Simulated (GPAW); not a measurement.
**MnPd: one-shot levels on a semilocal density with PBE**

MnPd:

```
Pd Mn
1.0
     2.87700    0.00000    0.00000
     0.00000    2.87700    0.00000
     0.00000    0.00000    3.58500
Pd Mn
1 1
Direct
  0.50000 0.50000 0.50000
  0.00000 0.00000 0.00000
```

```json
{"Program": "GPAW 26.7.0", "Task": "one-shot levels on a semilocal density", "Functional": "PBE", "Potentials or basis": "GPAW PAW data sets (gpaw-data 1.2.1)", "Cutoff": "500 eV", "Basis": "pw", "k mesh": "4 × 4 × 3", "Occupations": "fermi-dirac, width 0.05 eV", "Spin": "collinear spin, ferromagnetic start", "Starting moments": "[0.0, 4.0] μB", "Maxiter": "150", "hybrids on these orbitals": "[\"HSE06\", \"EXX\", \"B3LYP\"]", "Symmetry": "point_group=False"}
```

```
Pressure               : 2.0 GPa
Band gap on the k mesh : none (metal or under the smearing width)
Net moment             : 4.12 μB per cell
Site moments           : Pd +0.32; Mn +3.64 μB
```

Stress tensor (GPa, compression positive):
```
0.71 0.00 0.00
0.00 0.71 0.00
0.00 0.00 4.56
```

Levels at points of the mesh, in eV from the Fermi level:
Spin up:
```tsv
k point	band 15	band 16	band 17	band 18	band 19	band 20	band 21	band 22
(0.00, 0.00, 0.00)	-1.40	-0.81	-0.48	-0.48	3.79	10.39	10.39	10.83
(0.00, 0.50, 0.00)	-2.17	-2.10	-1.60	0.30	0.69	11.63	11.81	12.12
(0.50, 0.00, 0.00)	-2.17	-2.10	-1.60	0.30	0.69	11.63	11.81	12.12
(0.50, 0.50, 0.00)	-0.90	-0.28	-0.28	1.15	1.15	7.50	7.90	12.18
```
Spin down:
```tsv
k point	band 9	band 10	band 11	band 12	band 13	band 14	band 15	band 16	band 17	band 18
(0.00, 0.00, 0.00)	-4.75	-4.65	-2.44	-2.44	-1.63	0.48	1.46	2.50	2.50	2.51
(0.00, 0.50, 0.00)	-3.74	-3.64	-2.91	-2.56	-1.94	0.13	0.22	1.07	1.32	1.91
(0.50, 0.00, 0.00)	-3.74	-3.64	-2.91	-2.56	-1.94	0.13	0.22	1.07	1.32	1.91
(0.50, 0.50, 0.00)	-4.16	-4.05	-4.05	-0.61	0.89	1.56	1.56	2.47	2.47	2.48
```

Wall time 14 min on 1 thread of Arm Neoverse V2, with other jobs on the host, peak memory 0.45 GiB.

Caveat: the k mesh is coarse (spacing up to 0.58 Å⁻¹), so the values aren't converged; the cutoff is short for stress and forces, so pressures can be off by a GPa or more; one-shot exact exchange on a metal's smeared states is rough.
